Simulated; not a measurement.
# Al₂HgS₄, settings compared

The command:

```bash
dft run input.yaml --threads 1 --pin off --max-ram 2560MiB --backend cpu --events-out ev --progress --plain --runs-dir out
```

input.yaml:

```yaml
crystal:
  lattice:
    - [0.0, 5.456417, 0.0]
    - [5.456417, 0.0, 0.0]
    - [2.728209, 2.728209, -5.100477]
  atoms:
    - { symbol: Al, position: [0.5, 0.5, 0.0] }
    - { symbol: Hg, position: [0.0, 0.0, 0.0] }
    - { symbol: Al, position: [0.75, 0.25, 0.5] }
    - { symbol: S, position: [0.397, 0.417, 0.726] }
    - { symbol: S, position: [0.583, 0.123, 0.274] }
    - { symbol: S, position: [0.877, 0.857, 0.726] }
    - { symbol: S, position: [0.143, 0.603, 0.274] }
  symmetry: { tolerance: 0.0003 }
kpoints:
  mp_grid: { grid: [4, 4, 4], shift: [0, 0, 0] }
magnetization:
  spin_polarized: false
scf:
  occupations: { method: gaussian, width: 0.0737 }
hamiltonian:
  pseudopotentials: { kind: paw }
  xc: r2scan
basis:
  ecutwfc: 500
output:
  forces: true
  stress: true
  eigenvalues: true
```

Origin of the cell: a database entry, scaled a little.

Output of this run (shortened):

```
Pseudopotentials: kind: paw
Pseudopotential: Al, paw, valence charge 3, recommended cutoff 500 eV (meta_gga), Al.paw
Pseudopotential: Hg, paw, valence charge 20, recommended cutoff 500 eV (meta_gga), Hg.paw
Pseudopotential: S, paw, valence charge 6, recommended cutoff 500 eV (meta_gga), S.paw
Functional definition: r2SCAN
  exchange = r2scan_x(k0 = k0, k1 = k1, a1 = a1)
  correlation = r2scan_c
Crystal: 7 atoms, lattice volume = 151.854 Å³
Basis set: ecut = 500 eV, 3783 PW (Γ), exchange–correlation on 160×160×192 points (64 copies of the dense FFT grid, shifted against one another)
Bands: 32, of which v1, the nominal top of the filled ones, is band 25 counted from 1 (24 counted from 0)
Symmetry: 4 space group operations
[… 11 lines left out …]
Initial density: superposition of atomic densities (neutral atoms: chi_scale 0, normalization atom), corrected by the library's trained network
Functional: x = r2scan, c = r2scan; τ floored in thin density (d = 2e-4 eV/Å³)
SCF iter   1: F=—  HF=-18538.559624 eV  Δρ=5.68e-3  dr2=4.67e-2  dr2_τ=6.94e-2
SCF iter   2: F=—  HF=-18538.646918 eV  Δρ=3.25e-3  dr2=1.46e-2  dr2_τ=1.01e-3  defer=24
SCF iter   3: F=—  HF=-18538.644899 eV  Δρ=7.59e-4  dr2=7.50e-4  dr2_τ=1.41e-4  defer=10
SCF iter   4: F=—  HF=-18538.644857 eV  Δρ=1.64e-4  dr2=3.63e-5  dr2_τ=1.88e-6  defer=10
SCF iter   5: F=—  HF=-18538.644886 eV  Δρ=3.47e-5  dr2=2.33e-6  dr2_τ=1.42e-7  defer=10
SCF iter   6: F=—  HF=-18538.644887 eV  Δρ=8.13e-6  dr2=1.37e-7  dr2_τ=7.32e-9  defer=10
SCF iter   7: F=-18538.644887 eV  HF=-18538.644887 eV  Δρ=1.72e-6  dr2=5.79e-9  dr2_τ=4.88e-10
SCF 1 converged in 7 iterations: F = -18538.644887 eV  dr2 = 5.79e-9
SCF converged after 7 iterations
Free energy (F): -18538.644887 eV
Harris-Foulkes:  -18538.644887 eV  (|F-HF|=1.69e-9)
Internal energy: -18538.644887 eV  (E = F + TS)
E sigma→0 (E₀):  -18538.644887 eV
Fermi energy:    6.500701 eV
--- Per-component energies (eV) ---
  E_band       = -570.721744
  E_kinetic    = 1078.286267
  E_local      = -4565.329240  (includes V_loc(G=0)·N_el)
  E_nonlocal   = 206.374428
  E_hartree    = 1943.131657
  E_xc         = -649.311483
  E_vxc        = -730.932781  (∫ρ·V_xc dr)
  E_paw        = -13355.023654  (= ΣΔE_a)
  E_vpaw       = -485.694230  (= ΣTr[D̂ρ^β])
  E_aug_tail   = 0.000389  (compensation charges beyond the density's cutoff)
  E_vtau       = 40.310788  (kinetic-family band-sum trace: ∫τ·v_τ [+ j·A + Jᵃ·Aᵃ] dr)
  E_ewald      = -3196.065041
  E_core_change = -0.708211  (= ΣΔE_core)
  E_smearing   = -0.000000  (= −TS)
  Σ components = -18538.644887   (vs F -18538.644887, Δ=0.00e0)
--- Forces (eV/Å), atoms counted from 1 ---
  atom   1  Al    -0.000000    -0.000000    -0.000000
  atom   2  Hg    -0.000000    -0.000000    -0.000000
  atom   3  Al    -0.000000    -0.000000    -0.000000
  atom   4  S     -0.306926     0.662318     0.327443
  atom   5  S      0.662318     0.306926    -0.327443
  atom   6  S      0.306926    -0.662318     0.327443
  atom   7  S     -0.662318    -0.306926    -0.327443
  max |Σ_I F_I| component: 1.11e-16 eV/Å
--- Stress (GPa, compression-positive) ---
        0.089869       0.000001      -0.000000
       -0.000001       0.089869      -0.000000
       -0.000000      -0.000000       1.154579
  P = ⅓ Tr σ = 0.4448 GPa (4.448 kbar)
```

The same input was run again with these changes:

1. `scf.occupations.method` gaussian → methfessel_paxton; `scf.occupations.width` 0.0737 → 0.05
2. `scf.eigensolver.kind` default → davidson; `basis.precision` default → f64; `scf.mixing.algorithm` default → anderson; `scf.mixing.beta` default → 0.2; `basis.ecutwfc` 500 → "550 eV"
3. `magnetization` { spin_polarized: false } → { spin_polarized: true } (starts: ferro); `kpoints.mp_grid.grid` [4, 4, 4] → [1, 1, 1]; `scf.initial_density.chi_scale` default → 0.0; typed moments: Al1 3, Hg2 3, Al3 1, S4 1, S5 1, S6 3, S7 1
4. `crystal.atoms[0].symbol` Al → Xx; `scf.max_iter` default → 50

```csv
run,end,SCF iterations,P (GPa),max force component (eV/Å),moment (μB),ΔE(σ→0) (meV/atom)
base,converged,7,0.44,0.662,–,0
1,converged,7,0.44,0.662,–,0.00
2,converged,11,0.44,0.662,–,-0.39
3,converged,18,-1.26,1.206,0.00,51.54
4,input refused,0,–,–,–,–
```

Energies are compared only where functional, datasets, charge and starting cell are the same.

Not properties of the system: run 3 (too coarse or loose: `kpoints.mp_grid.grid` = [1, 1, 1]).

Caveats of the base run: no spin-orbit coupling, though heavy elements are present.

Run 3: a starting moment was lost.

Time of the base run: 19 s on 1 thread of Arm Neoverse V1, with other jobs on the host, peak memory 0.65 GiB, from the program's own first density.
